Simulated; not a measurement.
A 3-atom cell of ZrO₂ started from a crystallographic database was put through the program (plane waves). Cell and atoms come from a relaxation with r2SCAN.

Structure:
```cif
data_structure
_symmetry_space_group_name_H-M 'P 1'
_symmetry_Int_Tables_number 1
_cell_length_a 3.5988
_cell_length_b 3.5988
_cell_length_c 3.5988
_cell_angle_alpha 60.000
_cell_angle_beta 60.000
_cell_angle_gamma 60.000
_cell_volume 32.96
loop_
_atom_site_label
_atom_site_type_symbol
_atom_site_fract_x
_atom_site_fract_y
_atom_site_fract_z
_atom_site_occupancy
Zr1 Zr 0.00000 0.00000 0.00000 1
O1 O 0.25000 0.25000 0.25000 1
O2 O 0.75000 0.75000 0.75000 1
```

Output, abridged:
```
Pseudopotential: Zr, paw, valence charge 12, recommended cutoff 420 eV
Pseudopotential: O, paw, valence charge 6, recommended cutoff 420 eV
Crystal: 3 atoms, lattice volume = 32.957 Å³
Basis set: ecut = 420 eV, 645 PW (Γ)
Bands: 16, of which v1, the nominal top of the filled ones, is band 12 counted from 1 (11 counted from 0)
Symmetry: 48 space group operations
Space group: Fm-3m (ITA 225)
k-points: 8 of 64
[warm-up without exact exchange]
SCF 1 stopped early in 3 iterations: F = -5323.814665 eV  dr2 = 5.44e-5
[exact exchange on]
Exchange kernel: α = 0.2500, screened, ω = 0.2079 Å⁻¹, Wigner–Seitz truncation, v(0) = 1007.4034 eV·Å³, q-mesh 4×4×4
SCF 2 stopped early in 7 iterations: F = -5326.008558 eV  dr2 = 5.10e-6
hybrid outer 1: dexx = +1.523e-2 eV, tail = 2.23e-5 eV
SCF 3 converged in 4 iterations: F = -5326.008489 eV  dr2 = 1.97e-9
hybrid outer 2: dexx = +8.561e-7 eV, tail = 8.23e-9 eV, Δε = 1.29e-3 eV
hybrid SCF converged: 2 outer / 11 inner (+3 warm-up)
Free energy (F): -5326.008489 eV
Fermi energy:    11.157612 eV
--- Per-component energies (eV) ---
  E_band       = -108.194648
  E_kinetic    = 689.076843
  E_local      = -1135.814827
  E_nonlocal   = 167.364835
  E_hartree    = 375.427681
  E_xc         = -250.270926
  E_vxc        = -304.672841
  E_exx        = -70.931239
  E_paw        = -3261.712685
  E_vpaw       = -133.147189
  E_ewald      = -1838.705736
  E_core_change = -0.447419
--- G₀W₀: contour deformation, 6 samples at zero and on the imaginary axis and 1 off it, 64 q-points, 123 empty bands' worth ---
    ik  band        ε_KS         Σx   Σc(E_QP)       V_xc       Z   E_QP_lin       E_QP  E_QP is
     0    11     10.5679   -26.2154     4.1698   -22.1744  0.7911    10.6966    10.6968  root
     0    12     10.5679   -26.2154     4.1698   -22.1744  0.7911    10.6966    10.6968  root
     0    13     16.1378   -10.0156    -5.2029   -15.7660  0.8297    16.6875    16.6852  root
     0    14     16.1378   -10.0156    -5.2029   -15.7660  0.8297    16.6875    16.6852  root
     1    11      9.7850   -25.3484     4.0638   -21.3612  0.7898     9.8615     9.8616  root
     1    12      9.7850   -25.3484     4.0638   -21.3612  0.7898     9.8615     9.8616  root
     1    13     16.8506   -11.1128    -5.1416   -16.8633  0.8207    17.4625    17.4595  root
     1    14     16.8506   -11.1128    -5.1416   -16.8633  0.8207    17.4625    17.4595  root
     2    11      9.3466   -25.9953     4.3511   -21.7254  0.7848     9.4278     9.4279  root
     2    12      9.3466   -25.9953     4.3511   -21.7254  0.7848     9.4278     9.4279  root
     2    13     16.8199   -10.4793    -5.3374   -16.4021  0.8236    17.4082    17.4054  root
     2    14     16.8199   -10.4793    -5.3374   -16.4021  0.8236    17.4082    17.4054  root
     3    11     10.5203   -26.4833     4.1827   -22.4532  0.7903    10.6728    10.6730  root
     3    12     10.5203   -26.4833     4.1827   -22.4532  0.7903    10.6728    10.6730  root
     3    13     16.8284   -10.1674    -5.4675   -16.2012  0.8226    17.3975    17.3947  root
     3    14     16.9795   -11.4044    -4.9677   -16.9795  0.8194    17.5899    17.5869  root
     4    11      9.8508   -25.8828     4.1682   -21.8282  0.7880     9.9642     9.9644  root
     4    12      9.9317   -25.8114     4.1129   -21.8197  0.7889    10.0528    10.0529  root
     4    13     16.9345   -11.1593    -4.8516   -16.5952  0.8218    17.5214    17.5187  root
     4    14     17.2946   -10.5787    -5.5418   -16.7130  0.8172    17.8904    17.8872  root
     5    11      9.0085   -25.5575     4.2916   -21.3376  0.7835     9.0802     9.0803  root
     5    12     10.4964   -26.4870     4.1425   -22.5074  0.7903    10.6590    10.6593  root
     5    13     16.5749   -10.3324    -5.0621   -15.9500  0.8283    17.1329    17.1305  root
     5    14     17.5466   -11.6539    -5.2434   -17.5345  0.8119    18.1875    18.1838  root
     6    11      9.5538   -25.5666     4.0609   -21.6391  0.7863     9.6871     9.6873  root
     6    12     11.1576   -26.7120     4.1240   -22.7832  0.7924    11.3525    11.3529  root
     6    13     16.5331   -10.5754    -4.7139   -15.8148  0.8266    17.0606    17.0586  root
     6    14     17.6826   -10.4879    -5.8428   -16.9211  0.8110    18.2766    18.2730  root
     7    11      9.7031   -25.5970     4.0122   -21.7280  0.7874     9.8461     9.8463  root
     7    12     10.9376   -26.5538     4.1503   -22.5788  0.7917    11.1127    11.1130  root
     7    13     17.2330   -11.5392    -4.8089   -16.9494  0.8171    17.8373    17.8344  root
     7    14     17.4885   -10.5608    -5.6109   -16.7560  0.8143    18.0760    18.0728  root
```

The points are ik 0 = (0, 0, 0) (Γ), ik 1 = (0, 0, 1/4), ik 2 = (0, 0, -1/2), ik 3 = (0, 1/4, 1/4), ik 4 = (0, 1/4, -1/2), ik 5 = (0, 1/4, -1/4), ik 6 = (0, -1/2, -1/2), ik 7 = (1/4, -1/2, -1/4); band 12 is the last filled one.

**Question.** Reconstruct the input.

**Answer.**
```yaml
crystal:
  # lattice and atoms as above
kpoints:
  mp_grid: { grid: [4, 4, 4] }
hamiltonian:
  xc: hse06
scf:
  occupations: { method: fixed }
gw:
  n_empty_bands: 123
  ecut_chi: 140
  qp_bands: [v2, c2]
  qp_kpoints: band_edges
  screening: { model: contour_deformation }
```
The exchange loop and the term E_exx show exact exchange. The quasiparticle table needs the gw block. Close relatives of this functional can't be ruled out from these lines alone. Not every key shows in the log; this is the file that was used.

Run as `dft run input.yaml --threads 2 --pin off --max-ram 3686MiB --backend cpu --events-out ev --progress --plain --runs-dir out`. It took 24 s on 2 threads of Arm Neoverse V2, on a shared host; peak host memory 0.55 GiB.

No spin polarisation and no zero-point or thermal motion.
